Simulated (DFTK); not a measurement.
# SnSe2 (P-3m1) in DFTK: notebook

The runs below take SnSe2 through equation of state, band structure, single point, with AM05, r2SCAN, TASK, RPBE.

Everything below comes from runs of DFTK 0.8.2. Logs are shortened: lines on timing, memory, paths and dates and some standing lists are left out, and cuts for length are marked.

**1. The crystal as given**

It takes space group P-3m1 (No. 164, trigonal). Conventional cell: a = 3.811 Å, b = 3.811 Å, c = 6.136 Å, α = 90.00°, β = 90.00°, γ = 120.00°. Around Sn (site symmetry -3m) lie 6 Se at 2.68 Å. Se (site symmetry 3m) is surrounded by 3 Sn at 2.68 Å.

**2. Equation of state, AM05**

run.jl reads:

```julia
using DFTK
using PseudoPotentialData
using Unitful, UnitfulAtomic
using LinearAlgebra, Printf
include("save.jl")
disable_threading()

lines     = readlines("SnSe2.xyz")
cell_ang  = reshape(parse.(Float64, split(match(r"Lattice=\"([^\"]+)\"", lines[2])[1])), 3, 3)
lattice   = austrip(1u"Å") * cell_ang
symbols   = [Symbol(split(l)[1]) for l in lines[3:end]]
positions = [round.(cell_ang \ parse.(Float64, split(l)[2:4]); digits=9) for l in lines[3:end]]
pseudopotentials = PseudoFamily("cp2k.nc.sr.pbe.v0_1.semicore.gth")
elements = Dict(s => ElementPsp(s, pseudopotentials) for s in unique(symbols))
atoms    = [elements[s] for s in symbols]

build_model(lattice, positions; symmetries=true) =
    model_DFT(lattice, atoms, positions;
              functionals=[:gga_x_am05, :gga_c_am05],
              temperature=austrip(0.05u"eV"),
              smearing=Smearing.FermiDirac(),
              symmetries)
Ecut  = 22.0  # hartree
kgrid = [6, 6, 4]
tol   = 1e-6
to_GPa = ustrip(uconvert(u"GPa", 1u"hartree/bohr^3"))

results["points"] = []
for scale in [0.94, 0.96, 0.98, 1.0, 1.02, 1.04, 1.06]
    println("\n=== scale = ", scale)
    model = build_model(cbrt(scale) * lattice, positions)
    basis = PlaneWaveBasis(model; Ecut, kgrid)
    t0 = time()
    scfres = self_consistent_field(basis;
                                   tol,
                                   nbandsalg=AdaptiveBands(model; n_bands_converge=13))
    seconds = time() - t0
    @printf "SCF: %d iterations, %.1f s\n" scfres.n_iter seconds
    forces = compute_forces_cart(scfres)
    stress = compute_stresses_cart(scfres)
    @printf "V = %.5f Å^3  F = %.8f Ha  max force = %.5f eV/Å  p = %.4f GPa\n" ustrip(auconvert(u"Å^3", model.unit_cell_volume)) scfres.energies.total ustrip(auconvert(u"eV/Å", maximum(norm, forces))) (-tr(stress) / 3 * to_GPa)
    push!(results["points"], save_scf!(scfres; forces, stress, d=Dict{String,Any}("seconds" => seconds, "n_matvec" => get(scfres, :n_matvec, 0))))
end

# third-order Birch-Murnaghan fit in x = V^(-2/3)
V = [0.94, 0.96, 0.98, 1.0, 1.02, 1.04, 1.06] * abs(det(lattice))
E = [p["total"] for p in results["points"]]
x = V .^ (-2 / 3)
c = [x .^ 0 x x .^ 2 x .^ 3] \ E
Δ = c[3]^2 - 3c[2] * c[4]
if Δ > 0
    x0 = (-c[3] + sqrt(Δ)) / 3c[4]
    B0 = 4 / 9 * x0^(7 / 2) * (2c[3] + 6c[4] * x0)
    @printf "V0 = %.4f Å^3  B0 = %.2f GPa\n" ustrip(auconvert(u"Å^3", x0^(-3 / 2))) B0 * to_GPa
end
```

SnSe2.xyz reads:

```xyz
3
Lattice="3.8110000000 0.0000000000 0.0000000000 -1.9055000000 3.3004228138 0.0000000000 0.0000000000 0.0000000000 6.1360000000" Properties=species:S:1:pos:R:3 pbc="T T T"
Sn     0.0000000000      0.0000000000      0.0000000000
Se     1.9055000002      1.1001409378      4.6081360000
Se    -0.0000000002      2.2002818760      1.5278640000
```

Potentials or basis: cp2k.nc.sr.pbe.v0_1.semicore.gth (PBE, GTH).

Started as:

```sh
$ julia --threads=1 run.jl  # save.jl only writes the numbers to a file and isn't shown; printed stress counts tension as positive; times include loading and compiling
```

Log:

```text
=== scale = 0.94
n     Energy            log10(ΔE)   log10(Δρ)   Diag   Δtime
---   ---------------   ---------   ---------   ----   ------
  1   -22.30114439608                   -0.47    5.4    2.71s
  2   -22.31253231828       -1.94       -0.98    1.0    1.89s
  3   -22.31441767803       -2.72       -1.88    3.0    2.18s
  4   -22.31448058049       -4.20       -2.89    1.3    968ms
  5   -22.31448383261       -5.49       -3.28    3.2    2.13s
  6   -22.31448422798       -6.40       -3.75    1.5    1.61s
  7   -22.31448427364       -7.34       -4.67    2.1    1.15s
  8   -22.31448427561       -8.71       -5.18    3.0    2.04s
  9   -22.31448427568      -10.11       -5.71    2.2    1.75s
 10   -22.31448427569      -11.19       -6.37    2.2    1.21s
SCF: 10 iterations, 17.9 s
V = 72.54738 Å^3  F = -22.31448428 Ha  max force = 1.62162 eV/Å  p = 10.7978 GPa

=== scale = 0.96
n     Energy            log10(ΔE)   log10(Δρ)   Diag   Δtime
---   ---------------   ---------   ---------   ----   ------
[... 50 further cycles ...]
  1   -22.30977337697                   -0.47    5.4    3.52s
  2   -22.32468514038       -1.83       -0.97    1.0    1.42s
  3   -22.32683621295       -2.67       -1.82    3.0    2.89s
  4   -22.32692168419       -4.07       -2.83    1.1    2.08s
  5   -22.32692578640       -5.39       -3.30    3.2    2.27s
  6   -22.32692610270       -6.50       -3.75    2.0    2.29s
  7   -22.32692614392       -7.38       -4.56    2.1    1.87s
  8   -22.32692614583       -8.72       -5.35    2.7    2.64s
  9   -22.32692614587      -10.41       -5.82    3.0    2.69s
 10   -22.32692614587      -11.60       -6.65    2.0    1.79s
SCF: 10 iterations, 24.4 s
V = 81.80875 Å^3  F = -22.32692615 Ha  max force = 0.34201 eV/Å  p = 0.7794 GPa
V0 = 83.5638 Å^3  B0 = 58.96 GPa
```

Wall time 3.8 min (1 thread of Intel Xeon Platinum 8488C (Sapphire Rapids), shared host); peak memory 1.8 GiB.

Results:

| Item | Value |
| --- | --- |
| Equilibrium volume | 27.85 Å³/atom (rough: see the caveat) |
| Bulk modulus at fixed shape and positions | 59 GPa (rough) |

Energy against volume, from the lowest point:
```
volume (Å³/atom)  energy (meV/atom)
          24.182             112.85
          24.697              79.73
          25.212              52.90
          25.726              32.27
          26.241              16.85
          26.755               6.26
          27.270               0.00
```

Caveat: the minimum lies near or beyond the end of the volumes run; GTH potentials come without recommended cutoffs, and this one wasn't checked for convergence; the cell was scaled at fixed shape and fractional positions, which overstates the stiffness of a crystal with free parameters, most of all of layers and chains; the potentials were made for another functional, which shifts forces and pressure; this functional lacks dispersion, which binds the layers, so the pressure and a relaxed spacing across them are unreliable.

**3. Equation of state, r2SCAN**

run.jl: that of step 2 with these lines changed.

```diff
@@ -7,7 +7,11 @@
 
-lines     = readlines("SnSe2.xyz")
-cell_ang  = reshape(parse.(Float64, split(match(r"Lattice=\"([^\"]+)\"", lines[2])[1])), 3, 3)
-lattice   = austrip(1u"Å") * cell_ang
-symbols   = [Symbol(split(l)[1]) for l in lines[3:end]]
-positions = [round.(cell_ang \ parse.(Float64, split(l)[2:4]); digits=9) for l in lines[3:end]]
+lines = readlines("SnSe2.cif")
+tag(name) = parse(Float64, split(only(filter(startswith(name), lines)))[2])
+a, b, c = tag.(["_cell_length_a", "_cell_length_b", "_cell_length_c"])
+α, β, γ = deg2rad.(tag.(["_cell_angle_alpha", "_cell_angle_beta", "_cell_angle_gamma"]))
+cx, cy  = cos(β), (cos(α) - cos(β) * cos(γ)) / sin(γ)
+lattice = austrip(1u"Å") * [a b*cos(γ) c*cx; 0 b*sin(γ) c*cy; 0 0 c*sqrt(1 - cx^2 - cy^2)]
+sites     = split.(lines[findlast(startswith("_atom_site_"), lines)+1:end])
+symbols   = [Symbol(s[2]) for s in sites]
+positions = [parse.(Float64, s[5:7]) for s in sites]
 pseudopotentials = PseudoFamily("cp2k.nc.sr.pbe.v0_1.semicore.gth")
@@ -18,3 +22,3 @@
     model_DFT(lattice, atoms, positions;
-              functionals=[:gga_x_am05, :gga_c_am05],
+              functionals=r2SCAN(),
               temperature=austrip(0.05u"eV"),
@@ -22,4 +26,4 @@
               symmetries)
-Ecut  = 22.0  # hartree
-kgrid = [6, 6, 4]
+Ecut  = 29.0  # hartree
+kgrid = [5, 5, 3]
 tol   = 1e-6
```

SnSe2.cif reads:

```cif
data_SnSe2
_cell_length_a 3.81100000
_cell_length_b 3.81100000
_cell_length_c 6.13600000
_cell_angle_alpha 90.00000000
_cell_angle_beta 90.00000000
_cell_angle_gamma 120.00000000
_space_group_name_H-M_alt 'P1'
_space_group_name_Hall 'P 1'
_space_group_IT_number 1
loop_
_space_group_symop_operation_xyz
'x,y,z'
loop_
_atom_site_label
_atom_site_type_symbol
_atom_site_symmetry_multiplicity
_atom_site_Wyckoff_symbol
_atom_site_fract_x
_atom_site_fract_y
_atom_site_fract_z
_atom_site_occupancy
Sn1 Sn 1 a 0.0000000000 0.0000000000 0.0000000000 1
Se1 Se 1 a 0.6666666667 0.3333333333 0.7510000000 1
Se2 Se 1 a 0.3333333333 0.6666666667 0.2490000000 1
```

Potentials or basis: cp2k.nc.sr.pbe.v0_1.semicore.gth (PBE, GTH).

Started as:

```sh
$ julia --threads=1 run.jl  # save.jl only writes the numbers to a file and isn't shown; printed stress counts tension as positive; times include loading and compiling
```

Wall time 9.5 min (1 thread of Intel Xeon Platinum 8488C (Sapphire Rapids), shared host); peak memory 1.7 GiB.

Results (log left out):

```
Equilibrium volume                        : 27.80 Å³/atom (rough: see the caveat)
Bulk modulus at fixed shape and positions : 60 GPa (rough)
```

Energy against volume, from the lowest point:
| volume (Å³/atom) | energy (meV/atom) |
| --- | --- |
| 24.182 | 112.65 |
| 24.697 | 79.14 |
| 25.212 | 52.35 |
| 25.726 | 31.62 |
| 26.241 | 16.34 |
| 26.755 | 5.96 |
| 27.270 | 0.00 |

Caveat: the k mesh is coarse (spacing up to 0.38 Å⁻¹), so the values aren't converged; the minimum lies near or beyond the end of the volumes run; GTH potentials come without recommended cutoffs, and this one wasn't checked for convergence; the program warned that the kinetic-energy density falls under its von Weizsäcker bound, which can give unphysical results; the cell was scaled at fixed shape and fractional positions, which overstates the stiffness of a crystal with free parameters, most of all of layers and chains; the potentials were made for another functional, which shifts forces and pressure.

**4. Band structure, TASK**

run.jl reads:

```julia
using DFTK
using PseudoPotentialData
using Unitful, UnitfulAtomic
using LinearAlgebra, Printf
include("save.jl")
disable_threading()

lines = readlines("SnSe2.cif")
tag(name) = parse(Float64, split(only(filter(startswith(name), lines)))[2])
a, b, c = tag.(["_cell_length_a", "_cell_length_b", "_cell_length_c"])
α, β, γ = deg2rad.(tag.(["_cell_angle_alpha", "_cell_angle_beta", "_cell_angle_gamma"]))
cx, cy  = cos(β), (cos(α) - cos(β) * cos(γ)) / sin(γ)
lattice = austrip(1u"Å") * [a b*cos(γ) c*cx; 0 b*sin(γ) c*cy; 0 0 c*sqrt(1 - cx^2 - cy^2)]
sites     = split.(lines[findlast(startswith("_atom_site_"), lines)+1:end])
symbols   = [Symbol(s[2]) for s in sites]
positions = [parse.(Float64, s[5:7]) for s in sites]
pseudopotentials = Dict(:Se => "Se.upf", :Sn => "Sn.upf")
elements = Dict(s => ElementPsp(s, pseudopotentials; rcut=10.0) for s in unique(symbols))
atoms    = [elements[s] for s in symbols]

build_model(lattice, positions; symmetries=true) =
    model_DFT(lattice, atoms, positions;
              functionals=[:mgga_x_task, :lda_c_pw],
              temperature=austrip(0.05u"eV"),
              smearing=Smearing.FermiDirac(),
              symmetries)
Ecut  = 45.0  # hartree
kgrid = [5, 5, 3]
tol   = 1e-6
to_GPa = ustrip(uconvert(u"GPa", 1u"hartree/bohr^3"))

model = build_model(lattice, positions)
basis = PlaneWaveBasis(model; Ecut, kgrid)
display(basis)
scfres = self_consistent_field(basis;
                               tol,
                               nbandsalg=AdaptiveBands(model; n_bands_converge=18),
                               solver=ScfAndersonSolver())
display(scfres.energies)
@printf "Fermi level: %.6f eV\n" ustrip(auconvert(u"eV", something(scfres.εF, NaN)))
forces = compute_forces_cart(scfres)
println("Forces (eV/Å)")
for (s, f) in zip(symbols, forces)
    @printf "%-3s %12.6f %12.6f %12.6f\n" s ustrip.(auconvert.(u"eV/Å", f))...
end
stress = compute_stresses_cart(scfres)
println("Stress (GPa)")
display(round.(stress * to_GPa; digits=4))
println("Levels at the first k-point (eV): ", round.(ustrip.(auconvert.(u"eV", scfres.eigenvalues[1][1:scfres.n_bands_converge])); digits=4))
save_scf!(scfres; forces, stress)

points = Dict("G" => [0.0, 0.0, 0.0], "A" => [0.0, 0.0, 0.5], "H" => [0.3333333333, 0.3333333333, 0.5], "K" => [0.3333333333, 0.3333333333, 0.0], "L" => [0.5, 0.0, 0.5], "M" => [0.5, 0.0, 0.0])
segments = [("G", "M", 6), ("M", "K", 4), ("K", "G", 7), ("G", "A", 3), ("A", "L", 6), ("L", "H", 4), ("H", "A", 7), ("L", "M", 3), ("K", "H", 3)]
kcoords = vcat([[points[a] + t * (points[b] - points[a]) for t in range(0, 1, n)] for (a, b, n) in segments]...)
bands = compute_bands(scfres, ExplicitKpoints(kcoords); n_bands=20, tol=1e-5)
for (k, ε) in zip(bands.basis.kpoints, bands.eigenvalues)
    @printf "%d %8.4f %8.4f %8.4f " k.spin k.coordinate...
    println(join([@sprintf("%9.4f", e) for e in ustrip.(auconvert.(u"eV", ε .- scfres.εF))]))
end
results["band_energies"] = rows(bands.eigenvalues); results["band_kpoints"] = rows(kcoords)
```

SnSe2.cif is that of step 3.

Potentials or basis: SG15 1.2 (PBE).

Started as:

```sh
$ julia --threads=1 run.jl  # save.jl only writes the numbers to a file and isn't shown; printed stress counts tension as positive; times include loading and compiling
```

Log:

```text
PlaneWaveBasis discretization:

    Ecut                 : 45.0 Ha
    fft_size             : (45, 45, 75), 151875 total points
    kgrid                : MonkhorstPack([5, 5, 3])
    num.   red. kpoints  : 75
    num. irred. kpoints  : 12

    Discretized Model(mgga_x_task+lda_c_pw, 3D):
        lattice (in Bohr)    : [7.20175   , -3.60087  , 7.10011e-16]
                               [0         , 6.2369    , 1.22978e-15]
                               [0         , 0         , 11.5954   ]
        unit cell volume     : 520.82 Bohr³

        atoms                : Se₂Sn
        atom potentials      : ElementPsp(:Sn, "Sn.upf")
                               ElementPsp(:Se, "Se.upf")
                               ElementPsp(:Se, "Se.upf")

        num. electrons       : 26
        spin polarization    : none
        temperature          : 0.0018375 Ha
        smearing             : DFTK.Smearing.FermiDirac()

        terms                : Kinetic()
                               AtomicLocal()
                               AtomicNonlocal()
                               Ewald(nothing)
                               PspCorrection()
                               Hartree()
                               Xc(mgga_x_task, lda_c_pw)
                               Entropy()
n     Energy            log10(ΔE)   log10(Δρ)   log10(Δτ)   Diag   Δtime
---   ---------------   ---------   ---------   ---------   ----   ------
  1   -78.71143156616                   -1.01        0.75    5.7    19.8s
  2   -78.73409702164       -1.64       -1.22        0.19    2.2    12.7s
  3   -78.74041973396       -2.20       -1.82       -1.12    3.2    13.7s
  4   -78.74061015887       -3.72       -2.13       -1.90    1.7    9.74s
  5   -78.74066737652       -4.24       -2.70       -2.29    2.8    13.1s
  6   -78.74066998538       -5.58       -3.32       -3.38    2.5    10.4s
  7   -78.74067035142       -6.44       -3.84       -3.86    3.2    12.7s
  8   -78.74067036851       -7.77       -4.44       -4.48    2.9    11.3s
  9   -78.74067037011       -8.80       -4.78       -4.92    2.5    12.0s
 10   -78.74067037037       -9.58       -5.35       -4.82    2.7    11.5s
 11   -78.74067037040      -10.59       -5.75       -5.67    2.8    11.6s
 12   -78.74067037041      -11.25       -6.50       -6.32    2.2    11.2s
Energy breakdown (in Ha):
    Kinetic             37.8813001
    AtomicLocal         -63.9669116
    AtomicNonlocal      -11.0753373
    Ewald               -56.0869137
    PspCorrection       2.6966861
    Hartree             22.9098532
    Xc                  -11.0993465
    Entropy             -0.0000006

    total               -78.740670370405
Fermi level: 4.487930 eV
Forces (eV/Å)
Sn     -0.000000     0.000000    -0.000000
Se     -0.000000     0.000000    -0.480629
Se      0.000000    -0.000000     0.480629
Stress (GPa)
3×3 StaticArraysCore.SMatrix{3, 3, Float64, 9} with indices SOneTo(3)×SOneTo(3):
 -7.9   0.0   0.0
  0.0  -7.9   0.0
 -0.0   0.0  -9.823
Levels at the first k-point (eV): [-17.1716, -17.1716, -17.1078, -17.0867, -17.0867, -11.3496, -9.351, -2.6174, 3.2337, 3.2337, 3.7144, 3.7144, 3.9996, 5.4079, 7.9953, 9.2217, 9.2217, 14.2319]
1   0.0000   0.0000   0.0000  -21.6595 -21.6595 -21.5957 -21.5746 -21.5746 -15.8375 -13.8390  -7.1053  -1.2542  -1.2542  -0.7735  -0.7735  -0.4883   0.9199   3.5074   4.7338   4.7338   9.7440  10.4004  10.4004
1   0.1000   0.0000   0.0000  -21.6697 -21.6546 -21.5914 -21.5780 -21.5735 -15.7255 -13.7582  -7.1075  -2.3102  -1.6672  -1.3005  -0.5895  -0.4292   1.6102   4.0114   4.6882   4.9458   9.4060   9.9688  10.5264
1   0.2000   0.0000   0.0000  -21.6983 -21.6438 -21.5896 -21.5755 -21.5685 -15.3983 -13.5488  -7.2135  -3.7041  -2.3372  -2.3043  -0.5103  -0.5092   1.8866   4.3192   5.3847   5.7048   8.2992   9.7705  10.8288
1   0.3000   0.0000   0.0000  -21.7353 -21.6355 -21.5983 -21.5595 -21.5572 -14.8919 -13.3143  -7.6542  -4.5757  -3.2136  -2.8641  -0.7868  -0.5705   1.3765   4.5662   5.6817   6.7048   7.5476  10.2816  11.6511
1   0.4000   0.0000   0.0000  -21.7655 -21.6324 -21.6051 -21.5462 -21.5442 -14.3081 -13.2204  -8.2732  -5.0233  -3.5333  -3.2353  -1.2592  -0.6557   0.9783   4.4766   5.7530   6.8781   7.5585  11.4372  12.0907
1   0.5000   0.0000   0.0000  -21.7771 -21.6319 -21.6077 -21.5411 -21.5386 -13.9621 -13.2868  -8.5509  -5.2116  -3.5006  -3.3645  -1.5403  -0.6919   0.8590   4.3972   5.7511   6.7527   7.7566  11.9695  12.4733
[... 35 lines left out ...]
1   0.3333   0.3333   0.2500  -21.7088 -21.7088 -21.5702 -21.5702 -21.5460 -13.3883 -13.3883  -8.9069  -4.6171  -4.6171  -4.2433  -1.3300  -1.3300   1.5679   6.1911   6.1911   7.1133   9.2300  10.3524  10.3524
1   0.3333   0.3333   0.5000  -21.7090 -21.7090 -21.5702 -21.5702 -21.5460 -13.3802 -13.3802  -8.8789  -4.8473  -4.8473  -4.4082  -0.7671  -0.7671   2.0753   5.3785   5.3785   6.6549  10.0066  10.5654  10.6676
```

Wall time 7.1 min (1 thread of Intel Xeon Platinum 8488C (Sapphire Rapids), shared host); peak memory 2.2 GiB.

What came out:

- Free energy: -2142.6428 eV
- Pressure: 8.5 GPa
- Largest force: 0.481 eV/Å
- Band gap on the k mesh: 0.95 eV, indirect (least direct gap 1.41 eV)
- Band gap along the path: 0.90 eV, indirect (least direct gap 1.41 eV)

Forces in eV/Å, atoms in the order of the input:
```
Sn   0.000  0.000  0.000
Se   0.000  0.000 -0.481
Se   0.000  0.000  0.481
```

Levels at the corners of the path, in eV from the valence-band top:
```tsv
point	band 10	band 11	band 12	band 13	band 14	band 15	band 16	band 17
Γ	-0.87	-0.38	-0.38	-0.10	1.31	3.90	5.12	5.12
M	-3.11	-2.98	-1.15	-0.30	1.25	4.79	6.14	7.14
K	-3.93	-3.68	-1.52	-1.52	1.50	7.50	7.50	7.92
Γ	-0.87	-0.38	-0.38	-0.10	1.31	3.90	5.12	5.12
A	-0.96	-0.96	-0.21	-0.21	2.56	3.86	4.85	4.85
L	-2.80	-2.18	-0.80	-0.71	0.90	5.39	5.82	6.95
H	-4.46	-4.02	-0.38	-0.38	2.46	5.77	5.77	7.04
A	-0.96	-0.96	-0.21	-0.21	2.56	3.86	4.85	4.85
L	-2.80	-2.18	-0.80	-0.71	0.90	5.39	5.82	6.95
M	-3.11	-2.98	-1.15	-0.30	1.25	4.79	6.14	7.14
K	-3.93	-3.68	-1.52	-1.52	1.50	7.50	7.50	7.92
H	-4.46	-4.02	-0.38	-0.38	2.46	5.77	5.77	7.04
```

Caveat: the potentials were made for another functional, which shifts forces and pressure; spin-orbit coupling is left out, which moves the levels of the heavy elements.

[end of part 1 of 2]
